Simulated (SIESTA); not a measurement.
Crystal: GaAs.

```xyz
4
Lattice="3.9936 0.0000 0.0000 -1.9968 3.4586 0.0000 0.0000 0.0000 6.5861" Properties=species:S:1:pos:R:3 pbc="T T T"
As    1.9968    1.1529    5.7564
As    0.0000    2.3057    2.4633
Ga    1.9968    1.1529    3.2929
Ga    0.0000    2.3057    6.5860
```

Measurements of this composition are mostly on another form, of space group No. 216.

Base run:

| Item | Value |
| --- | --- |
| Program | SIESTA 5.4.2 |
| Functional | PBE |
| Potentials or basis | PseudoDojo 0.4 standard (PBE files) |
| Basis | DZP (energy shift 0.002 Ry; radii capped at 9.5 bohr) |
| Grid cutoff | 800 Ry |
| Energy shift | 0.002 Ry |
| k mesh | 6 × 6 × 3 |
| Occupations | fermi-dirac, width 0.05 eV |
| Spin | no spin polarisation |

Its results: band gap on the k mesh 0.45 eV, direct; pressure 4.8 GPa; largest force 0.033 eV/Å.

Question: After a change of settings the same cell gave: band gap on the k mesh 0.70 eV, direct; pressure 7.8 GPa; largest force 0.072 eV/Å. Which change was it?
A. basis from DZP (energy shift 0.002 Ry; radii capped at 9.5 bohr) to SZ (energy shift 0.002 Ry; radii capped at 9.5 bohr); k mesh from 6 × 6 × 3 to 8 × 8 × 4
B. potentials or basis from PseudoDojo 0.4 standard (PBE files) to PseudoDojo 0.5 standard (PBE files); k mesh from 6 × 6 × 3 to 8 × 8 × 4
C. potentials or basis from PseudoDojo 0.4 standard (PBE files) to PseudoDojo 0.4 standard (PBE files, fully relativistic); spin from no spin polarisation to non-collinear spin, zero start, spin-orbit coupling

Answer: A.

Caveats: the basis of atomic orbitals isn't converged, which shifts pressures, moduli and gaps; the basis holds too few empty states to meet the f-sum rule, so the spectrum is short of weight at high energy (some runs); semicore shells carry a single zeta, which can move pressures by several GPa and volumes by a few percent (some runs); the basis has no polarisation orbitals (some runs).

Time and hardware: 4 timed runs behind this (inputs of 4 atoms) took 25 s to 8 min of wall time each, on one thread of Arm Neoverse V1 or Arm Neoverse V2. For example: PBE band structure (2 runs), 25 s to 2 min each; PBE band structure with spin-orbit coupling, 8 min. Launch command of the longest: `siesta < GaAs.fdf > GaAs.out 2>&1`. The times give a sense of scale, and aren't a controlled comparison. The hosts were shared, so the times are rough.
